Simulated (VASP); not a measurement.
# MgO2 (Pa-3) in VASP: notebook, part 2 of 2

VASP 6.6.1. Earlier steps stand in the parts before.

## 4. Single point, PBE

File INCAR:

```
PREC = Accurate
ENCUT = 520
EDIFF = 1E-6
ISMEAR = 0
SIGMA = 0.011
LREAL = False
LASPH = True
NELM = 60
ALGO = Normal
ISIF = 2
LWAVE = False
LCHARG = False
GGA = PE
NBANDS = 40
```

File KPOINTS:

```
regular mesh
0
Gamma
  6 6 6
```

File POSCAR:

```
MgO2
1.0
    4.8286124700      0.0000000000      0.0000000000
    0.0000000000      4.8286124700      0.0000000000
    0.0000000000      0.0000000000      4.8286124700
Mg O
4 8
Direct
    0.0000000000      0.0000000000      0.0000000000
    0.5000000000      0.0000000000      0.5000000000
    0.5000000000      0.5000000000      0.0000000000
    0.0000000000      0.5000000000      0.5000000000
    0.5894244400      0.9105755600      0.0894244400
    0.9105755600      0.0894244400      0.5894244400
    0.0894244400      0.5894244400      0.9105755600
    0.4105755600      0.4105755600      0.4105755600
    0.5894244400      0.5894244400      0.5894244400
    0.9105755600      0.4105755600      0.0894244400
    0.0894244400      0.9105755600      0.4105755600
    0.4105755600      0.0894244400      0.9105755600
```

The run is started by

```console
$ cat potpaw_PBE.64/Mg/POTCAR potpaw_PBE.64/O/POTCAR > POTCAR
$ mpirun -np 1 vasp_std > vasp.out
```

Wall time 2.2 min (1 thread of AMD EPYC 7R43 (Zen 3), shared host); peak memory 0.21 GiB.

It converged, with:

```
Free energy            : -66.2059 eV
Pressure               : 5.3 GPa
Largest force          : 0.086 eV/Å
Band gap on the k mesh : 3.95 eV, indirect (least direct gap 4.08 eV)
```

Forces in eV/Å, atoms in the order of the input:
```
Mg   0.000  0.000  0.000
Mg   0.000  0.000  0.000
Mg   0.000  0.000  0.000
Mg   0.000  0.000  0.000
O    0.050 -0.050  0.050
O   -0.050  0.050  0.050
O    0.050  0.050 -0.050
O   -0.050 -0.050 -0.050
O    0.050  0.050  0.050
O   -0.050 -0.050  0.050
O    0.050 -0.050 -0.050
O   -0.050  0.050 -0.050
```

Levels at points of the mesh, in eV from the valence-band top:
| k point | band 25 | band 26 | band 27 | band 28 | band 29 | band 30 | band 31 | band 32 |
| --- | --- | --- | --- | --- | --- | --- | --- | --- |
| (0.00, 0.00, 0.00) | -0.49 | -0.49 | 0.00 | 0.00 | 4.57 | 4.58 | 4.58 | 4.58 |
| (0.50, 0.00, 0.00) | -0.71 | -0.71 | -0.12 | -0.12 | 4.01 | 4.01 | 4.44 | 4.44 |
| (0.50, 0.50, 0.00) | -0.49 | -0.49 | -0.49 | -0.49 | 4.22 | 4.22 | 4.22 | 4.22 |
| (0.50, 0.50, 0.50) | -0.56 | -0.56 | -0.56 | -0.56 | 4.51 | 4.51 | 4.51 | 4.51 |

## 5. Relaxation of cell and atoms, revPBE

File INCAR:

```
SYSTEM = MgO2
PREC = Accurate ; ENCUT = 600
EDIFF = 1E-7 ; ISMEAR = -1
SIGMA = 0.05 ; LREAL = .False.
LASPH = .True. ; NELM = 80
ALGO = Normal ; ISIF = 3
LWAVE = .False. ; LCHARG = .False.
GGA = RE ; IBRION = 2
NSW = 60 ; EDIFFG = -0.01
```

File KPOINTS:

```
regular mesh
0
Gamma
  6 6 6
  0 0 0
```

POSCAR is that of step 4.

Potentials or basis: VASP PAW PBE potentials, release 64 (Mg, O).

The run is started by

```console
$ cat potpaw_PBE.64/Mg/POTCAR potpaw_PBE.64/O/POTCAR > POTCAR
$ mpirun -np 1 vasp_std > vasp.out
```

OUTCAR:

```text
SYSTEM = MgO2
   PREC = Accurate
   ENCUT = 600
   EDIFF = 1E-7
   ISMEAR = -1
   LREAL = .False.
   LASPH = .True.
   NELM = 80
   ISIF = 3
   GGA = RE
   IBRION = 2
   NSW = 60
   EDIFFG = -0.01

 ion  position               nearest neighbor table
   1  0.000  0.000  0.000-   5 2.07   6 2.07   7 2.07  10 2.07  11 2.07  12 2.07   2 3.41   3 3.41
                             4 3.41   2 3.41   4 3.41   3 3.41   4 3.41   4 3.41   2 3.41   3 3.41
   2  0.500  0.000  0.500-   5 2.07   6 2.07   8 2.07   9 2.07  11 2.07  12 2.07   1 3.41   3 3.41
                             4 3.41   1 3.41   3 3.41   3 3.41   4 3.41   3 3.41   1 3.41   4 3.41
   3  0.500  0.500  0.000-   5 2.07   7 2.07   8 2.07   9 2.07  10 2.07  12 2.07   1 3.41   2 3.41
                             4 3.41   2 3.41   4 3.41   1 3.41   2 3.41   2 3.41   1 3.41   4 3.41
   4  0.000  0.500  0.500-   6 2.07   7 2.07   8 2.07   9 2.07  10 2.07  11 2.07   1 3.41   2 3.41
                             3 3.41   1 3.41   3 3.41   1 3.41   2 3.41   1 3.41   2 3.41   3 3.41
   5  0.589  0.911  0.089-  12 1.50   2 2.07   3 2.07   1 2.07
   6  0.911  0.089  0.589-  11 1.50   2 2.07   4 2.07   1 2.07
   7  0.089  0.589  0.911-  10 1.50   3 2.07   4 2.07   1 2.07
   8  0.411  0.411  0.411-   9 1.50   3 2.07   4 2.07   2 2.07
   9  0.589  0.589  0.589-   8 1.50   3 2.07   4 2.07   2 2.07
  10  0.911  0.411  0.089-   7 1.50   3 2.07   4 2.07   1 2.07
  11  0.089  0.911  0.411-   6 1.50   2 2.07   4 2.07   1 2.07
  12  0.411  0.089  0.911-   5 1.50   2 2.07   3 2.07   1 2.07

  LATTYP: Found a simple cubic cell.
 ALAT       =     4.8286124700

  Lattice vectors:

 A1 = (   4.8286124700,   0.0000000000,   0.0000000000)
 A2 = (   0.0000000000,   4.8286124700,   0.0000000000)
 A3 = (   0.0000000000,   0.0000000000,   4.8286124700)

Analysis of symmetry for initial positions (statically):
=====================================================================
 Subroutine PRICEL returns:
 Original cell was already a primitive cell.

 Routine SETGRP: Setting up the symmetry group for a
 simple cubic supercell.

 Subroutine GETGRP returns: Found 24 space group operations
 (whereof  6 operations were pure point group operations)
 out of a pool of 48 trial point group operations.

The static configuration has the point symmetry S_6 .
 The point group associated with its full space group is T_h .

Analysis of symmetry for dynamics (positions and initial velocities):
=====================================================================
 Subroutine PRICEL returns:
 Original cell was already a primitive cell.

 Routine SETGRP: Setting up the symmetry group for a
 simple cubic supercell.

 Subroutine GETGRP returns: Found 24 space group operations
 (whereof  6 operations were pure point group operations)
 out of a pool of 48 trial point group operations.

The dynamic configuration has the point symmetry S_6 .
 The point group associated with its full space group is T_h .

 Subroutine INISYM returns: Found 24 space group operations
 (whereof  6 operations are pure point group operations),
 and found     1 'primitive' translations

----------------------------------------------------------------------------------------

                                     Primitive cell

  volume of cell :     112.5815

  direct lattice vectors                    reciprocal lattice vectors
     4.828612470  0.000000000  0.000000000     0.207098831  0.000000000  0.000000000
     0.000000000  4.828612470  0.000000000     0.000000000  0.207098831  0.000000000
     0.000000000  0.000000000  4.828612470     0.000000000  0.000000000  0.207098831

  length of vectors
     4.828612470  4.828612470  4.828612470     0.207098831  0.207098831  0.207098831
[... 52 lines left out ...]
 ===========================================

 Found     24 irreducible k-points:

 Following reciprocal coordinates:
            Coordinates               Weight
  0.000000  0.000000  0.000000      1.000000
  0.166667  0.000000  0.000000      6.000000
  0.333333  0.000000  0.000000      6.000000
  0.500000  0.000000  0.000000      3.000000
  0.166667  0.166667  0.000000     12.000000
  0.333333  0.166667  0.000000     12.000000
[... 16 lines left out ...]
  0.500000  0.500000  0.333333      6.000000
  0.500000  0.500000  0.500000      1.000000
   k-points           NKPTS =     24   k-points in BZ     NKDIM =     24   number of bands    NBANDS=     35
   number of dos      NEDOS =    301   number of ions     NIONS =     12
   total plane-waves  NPLWV =  64000
   dimension x,y,z NGX =    40 NGY =   40 NGZ =   40
   dimension x,y,z NGXF=    80 NGYF=   80 NGZF=   80
   ions per type =               4   8
   NGX,Y,Z   is equivalent  to a cutoff of  13.77, 13.77, 13.77 a.u.
   NGXF,Y,Z  is equivalent  to a cutoff of  27.54, 27.54, 27.54 a.u.
 SYSTEM =  MgO2
   PREC   = accura    normal or accurate (medium, high low for compatibility)
   ISTART =      0    job   : 0-new  1-cont  2-samecut
   ICHARG =      2    charge: 1-file 2-atom 10-const
   ISPIN  =      1    spin polarized calculation?
   LNONCOLLINEAR =      F non collinear calculations
   LSORBIT =      F    spin-orbit coupling
   LASPH  =      T    aspherical Exc in radial PAW
   ENCUT  =  600.0 eV  44.10 Ry    6.64 a.u.   9.64  9.64  9.64*2*pi/ulx,y,z
   NELM   =     80;   NELMIN=  2; NELMDL= -5     # of ELM steps
   EDIFF  = 0.1E-06   stopping-criterion for ELM
   LREAL  =      F    real-space projection
   EDIFFG = -.1E-01   stopping-criterion for IOM
   NSW    =     60    number of steps for IOM
   IBRION =      2    ionic relax: 0-MD 1-quasi-New 2-CG
   NFREE  =      1    steps in history (QN), initial steepest desc. (CG)
   ISIF   =      3    stress and relaxation
   ISYM   =      2    0-nonsym 1-usesym 2-fastsym
   POTIM  = 0.5000    time-step for ionic-motion
   TEBEG  =    0.0;   TEEND  =   0.0 temperature during run
   PSTRESS=    0.0 pullay stress
   NELECT =      56.0000    total number of electrons
   NUPDOWN=      -1.0000    fix difference up-down
   EMIN   =  10.00;   EMAX   =-10.00  energy-range for DOS
   EFERMI =   0.00;   METHOD = LEGACY
   ISMEAR =    -1;   SIGMA  =   0.05  broadening in eV -4-tet -1-fermi 0-gaus
   EFERMI_NEDOS =   21; number of points for ismear=-14 and -15
   IALGO  =     38    algorithm
   IMIX   =      4    mixing-type and parameters
     AMIX     =   0.40;   BMIX     =  1.00
     AMIX_MAG =   1.60;   BMIX_MAG =  1.00
  volume/ion in A,a.u.               =       9.38        63.31
  Fermi-wavevector in a.u.,A,eV,Ry     =   1.297125  2.451211 22.892254  1.682533
  Thomas-Fermi vector in A             =   2.428537
   LORBIT       =      0    0 simple, 1 ext, 2 COOP (PROOUT), +10 PAW based schemes
   GGA     = RE    functional components
   LHFCALC =     F    Hartree Fock is set to
   AEXX    =    0.0000 exact exchange contribution
   IVDW    =     0    specifies the selected vdW correction
   LEPSILON=     F    determine dielectric tensor
   LRPA    =     F    only Hartree local field effects (RPA)
 conjugate gradient relaxation of ions
 non-spin polarized calculation
  energy-cutoff  :      600.00
  volume of cell :      112.58
 maximum number of plane-waves:      3840
 NGX is ok and might be reduce to    40
   NGX = 19   NGY = 19   NGZ = 19

--------------------------------------- Ionic step        1  -------------------------------------------

 number of electron      55.9999988 magnetization

 Free energy of the ion-electron system (eV)
  ---------------------------------------------------
  ext. energy  EPLUGINS =         0.00000000
  ---------------------------------------------------
  free energy    TOTEN  =       -62.58439777 eV

  energy without entropy =      -62.58439777  energy(sigma->0) =      -62.58439777

------------------------ aborting loop because EDIFF is reached ----------------------------------------

  FORCE on cell =-STRESS in cart. coord.  units (eV):
  Direction    XX          YY          ZZ          XY          YZ          ZX
  --------------------------------------------------------------------------------------
  -------------------------------------------------------------------------------------
  Total        6.1397702      6.1397702      6.1397702      0.0000000      0.0000000      0.0000000
  in kB       87.3767011     87.3767011     87.3767011      0.0000000      0.0000000      0.0000000
  external PRESSURE =      87.3767011 kB  Pullay stress =       0.0000000 kB
[... 171 lines left out ...]
--------------------------------------- Ionic step        5  -------------------------------------------

 number of electron      55.9999956 magnetization

 Free energy of the ion-electron system (eV)
  ---------------------------------------------------
  ext. energy  EPLUGINS =         0.00000000
  ---------------------------------------------------
  free energy    TOTEN  =       -62.76965544 eV

  energy without entropy =      -62.76965544  energy(sigma->0) =      -62.76965544

 E-fermi :   3.6962     XC(G=0): -10.2477

 val. band max:        2.6201216447   @ k =   0.0000   0.0000   0.0000
 cond. band min:       6.4051438748   @ k =   0.3333   0.1667   0.1667
 fundamental gap:      3.7850222300
 Fermi energy:         3.6961837996

 k-point     1 :       0.0000    0.0000    0.0000
  band No.  band energies     occupation
      1     -18.1804      2.00000
      2     -17.4821      2.00000
      3     -17.4821      2.00000
      4     -17.4821      2.00000
      5     -12.1425      2.00000
      6     -12.1425      2.00000
[... 940 lines left out ...]
  FREE ENERGIE OF THE ION-ELECTRON SYSTEM (eV)
  ---------------------------------------------------
  free  energy   TOTEN  =       -62.7696554388 eV

  energy  without entropy=      -62.7696554387  energy(sigma->0) =      -62.76965544

 reached required accuracy - stopping structural energy minimisation
```

Wall time 11 min (1 thread of AMD EPYC 7R43 (Zen 3), shared host); peak memory 0.25 GiB.

Results:

| Quantity | Value |
| --- | --- |
| Free energy | -62.7697 eV |
| Relaxed volume | 9.99 Å³/atom |
| Relaxed cell | a = 4.930 Å, b = 4.930 Å, c = 4.930 Å, α = 90.00°, β = 90.00°, γ = 90.00° |
| Space group after relaxing (to 0.05 Å) | Pa-3 (No. 205) |
| Energy gained by relaxing | 15.4 meV/atom |
| Ionic steps | 5 |
| Pressure after relaxing | 0.1 GPa |
| Largest force after relaxing | 0.004 eV/Å |
| Band gap on the k mesh | 3.79 eV, indirect (least direct gap 3.89 eV) |

Forces in eV/Å, atoms in the order of the input:
```
Mg   0.000  0.000  0.000
Mg   0.000  0.000  0.000
Mg   0.000  0.000  0.000
Mg   0.000  0.000  0.000
O    0.002 -0.002  0.002
O   -0.002  0.002  0.002
O    0.002  0.002 -0.002
O   -0.002 -0.002 -0.002
O    0.002  0.002  0.002
O   -0.002 -0.002  0.002
O    0.002 -0.002 -0.002
O   -0.002  0.002 -0.002
```

The path:
```csv
step,energy change (eV),largest force (eV/Å),pressure (GPa),volume (Å³)
1,0.0000,0.1236,8.74,112.58
2,-0.1482,0.5590,-2.07,121.13
3,-0.1662,0.4034,0.37,118.89
4,-0.1778,0.2719,-0.07,120.40
5,-0.1853,0.0041,0.06,119.83
```

Final structure:
```cif
data_structure
_symmetry_space_group_name_H-M 'P 1'
_symmetry_Int_Tables_number 1
_cell_length_a 4.9301
_cell_length_b 4.9301
_cell_length_c 4.9301
_cell_angle_alpha 90.000
_cell_angle_beta 90.000
_cell_angle_gamma 90.000
_cell_volume 119.83
loop_
_atom_site_label
_atom_site_type_symbol
_atom_site_fract_x
_atom_site_fract_y
_atom_site_fract_z
_atom_site_occupancy
Mg1 Mg 0.00000 0.00000 0.00000 1
Mg2 Mg 0.50000 0.00000 0.50000 1
Mg3 Mg 0.50000 0.50000 0.00000 1
Mg4 Mg 0.00000 0.50000 0.50000 1
O1 O 0.58867 0.91133 0.08867 1
O2 O 0.91133 0.08867 0.58867 1
O3 O 0.08867 0.58867 0.91133 1
O4 O 0.41133 0.41133 0.41133 1
O5 O 0.58867 0.58867 0.58867 1
O6 O 0.91133 0.41133 0.08867 1
O7 O 0.08867 0.91133 0.41133 1
O8 O 0.41133 0.08867 0.91133 1
```

Caveat: the PAW data sets were made with another functional, which shifts forces and pressure a little. A k mesh can miss the band edges.

## 6. The reference run

An earlier run on the cell as given: functional PBEsol; potentials or basis VASP PAW PBE potentials, release 64 (Mg, O); cutoff 520 eV; k mesh 6 × 6 × 6; occupations fermi-dirac, width 0.05 eV; no spin polarisation.

* Pressure: 0.3 GPa
* Largest force: 0.176 eV/Å
* Band gap on the k mesh: 3.85 eV, indirect (least direct gap 3.98 eV)

## 7. Overview

```tsv
task	level	cell	cutoff (eV)	smearing	ladder	gap on the mesh (eV)	pressure (GPa)	relaxed volume (Å³/atom)	largest force (eV/Å)
relaxation of cell and atoms	BLYP+D3	relaxed	600	fermi-dirac 0.05 eV	-	3.71	0.0	9.75	-
relaxation of cell and atoms	BLYP+D4	relaxed	600	fermi-dirac 0.05 eV	-	3.75	0.0	9.60	-
single point	PBE	as given	520	gaussian 0.011 eV	-	3.95	5.3	-	0.09
relaxation of cell and atoms	revPBE	relaxed	600	fermi-dirac 0.05 eV	-	3.79	0.1	9.99	-
single point	PBEsol	as given	520	fermi-dirac 0.05 eV	free	3.85	0.3	-	0.18
```

Alike in all rows: potentials or basis VASP PAW PBE potentials, release 64 (Mg, O); no spin polarisation; k mesh 6 × 6 × 6.

Caveats: the PAW data sets were made with another functional, which shifts forces and pressure a little (some runs).

Absolute energies hang on the potentials; compare differences alone.
